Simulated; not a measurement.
A sound run on VIr (P4/mmm), total moment held at 1.2 μB (DFT, PBEsol, PAW with the program's default frozen-core files, scalar-relativistic):

```yaml
crystal:
  lattice:
    - [2.7697372619, 0.0, 0.0]
    - [0.0, 2.7697372619, 0.0]
    - [0.0, 0.0, 3.651]
  atoms:
    - { symbol: V, position: [0.5, 0.5, 0.5], spin: 1.2 }
    - { symbol: Ir, position: [0.0, 0.0, 0.0] }
magnetization:
  spin_polarized: true
  initial_magnetization: 1.2
  spin_locking: { lock_magnetization: hard }
kpoints:
  mp_grid: { grid: [14, 14, 11] }
scf:
  occupations: { method: fermi_dirac, width: 0.08 }
  lower_state_search: "off"
hamiltonian:
  xc: pbesol
  pseudopotentials: { kind: paw }
output:
  forces: true
  stress: true
  eigenvalues: true
```

It converged in 11 iterations. Site moments (μB): V1 0.96, Ir2 0.08. Cell moment 1.20 μB. Pressure -7.84 GPa.

The input is then changed, output keys apart:

```diff
-  occupations: { method: fermi_dirac, width: 0.08 }
+  occupations: { method: cold, width: 0.01 }
```

Question: What does the program do with it?

Answer: The run converged. Free energy -14685.1525 eV against -14685.1730 eV (not comparable, since the functional, the files or the filling changed), cell moment 1.20 μB, pressure -7.94 GPa.
```
Warning: output.stress: scf.convergence.dr2_threshold = 1e-7 eV (the SCF's general default) is looser than the 2e-10 eV advised for a printed stress (1e-10 eV for each atom of the cell: 2). What an SCF threshold leaves in a stress goes as its square root, and in the free energy as the threshold itself, and one threshold admits the most on a small cell: of the crystals measured, under no hybrid fun …
Engine: dft
Pseudopotentials: kind: paw
Pseudopotential: V, paw, valence charge 13, recommended cutoff 420 eV (normal), V.paw
Pseudopotential: Ir, paw, valence charge 17, recommended cutoff 420 eV (normal), Ir.paw
Functional definition: PBEsol
  exchange = pbesol_x
  correlation = pbesol_c
Crystal: 2 atoms, lattice volume = 28.008 Å³
Basis set: ecut = 420 eV, 545 PW (Γ), exchange–correlation on 40×40×50 points (8 copies of the dense FFT grid, shifted against one another)
Bands: 20, of which v1, the nominal top of the filled ones, is band 15 counted from 1 (14 counted from 0)
Symmetry: 16 space group operations
Space group: P4/mmm (ITA 123), of the structure as read, at distance tolerance 3.0e-5 Å
Magnetic group: BNS 123.339 (UNI 999), of the structure as read, at distance tolerance 3.0e-5 Å
k-points: 216 of 2156
Non-local potential: V, projectors of the file, l = 0: 3, l = 1: 2, l = 2: 3, l = 3: 1
Non-local potential: Ir, projectors of the file, l = 0: 3, l = 1: 2, l = 2: 2, l = 3: 1
PAW form: soft (Blöchl's): semilocal exchange-correlation on the pseudo side does not see the compensation charge
[...]
  E_smearing   = -0.000008  (= −TS)
  E_closure    = 0.000000  (closes the sum)
  Σ components = -14685.152469   (vs F -14685.152469, Δ=0.00e0)
--- Forces (eV/Å), atoms counted from 1 ---
  atom   1  V      0.00000000    -0.00000000    -0.00000000
  atom   2  Ir    -0.00000000     0.00000000     0.00000000
  max |Σ_I F_I| component: 8.38e-29 eV/Å
--- Stress (GPa, compression-positive) ---
       -7.695882      -0.000000       0.000000
       -0.000000      -7.695882      -0.000000
        0.000000      -0.000000      -8.414482
  P = ⅓ Tr σ = -7.9354 GPa (-79.354 kbar)
--- Band table (eV; the first three rows and the last of 432) ---
  k-point 0 ↑: bands = ["-71.4440", "-43.8110", "-28.2949", "-28.1385", "-28.1385", "-17.7297", "-17.5626", "-17.5626", "11.6206", "14.8140", "15.0497", "18.5311", "18.5311", "19.7287", "20.4210", "21.5937", "22.8128", "23.2419", "23.2419", "24.3696"]
  k-point 1 ↑: bands = ["-71.4440", "-43.8111", "-28.2949", "-28.1383", "-28.1383", "-17.7334", "-17.5630", "-17.5630", "11.7345", "14.8806", "15.0914", "18.5763", "18.5763", "19.6439", "20.4499", "21.5168", "22.7735", "23.0812", "23.0812", "23.9109"]
  k-point 2 ↑: bands = ["-71.4440", "-43.8113", "-28.2951", "-28.1379", "-28.1379", "-17.7434", "-17.5641", "-17.5641", "12.0622", "15.0694", "15.2103", "18.7091", "18.7091", "19.4117", "20.5324", "21.2731", "22.6622", "22.6622", "22.6631", "22.8430"]
  k-point 215 ↓: bands = ["-71.3667", "-42.7837", "-28.3949", "-28.3949", "-28.1726", "-16.9004", "-16.9004", "-16.8344", "15.4633", "16.7243", "16.7243", "18.3200", "19.5020", "19.5020", "20.1954", "22.5140", "22.5406", "24.1577", "29.3108", "29.3824"]
```

Time and hardware: of two timed runs behind this (inputs of 2 atoms), the shorter needed 16 s of wall time and the longer 18 s, on one thread of Arm Neoverse V1. Launch command: `dft run input.yaml --threads 1 --pin off --max-ram 3072MiB --backend cpu --events-out ev --progress --plain --runs-dir out`. The hosts were shared, so the times are rough. The program was a development build.
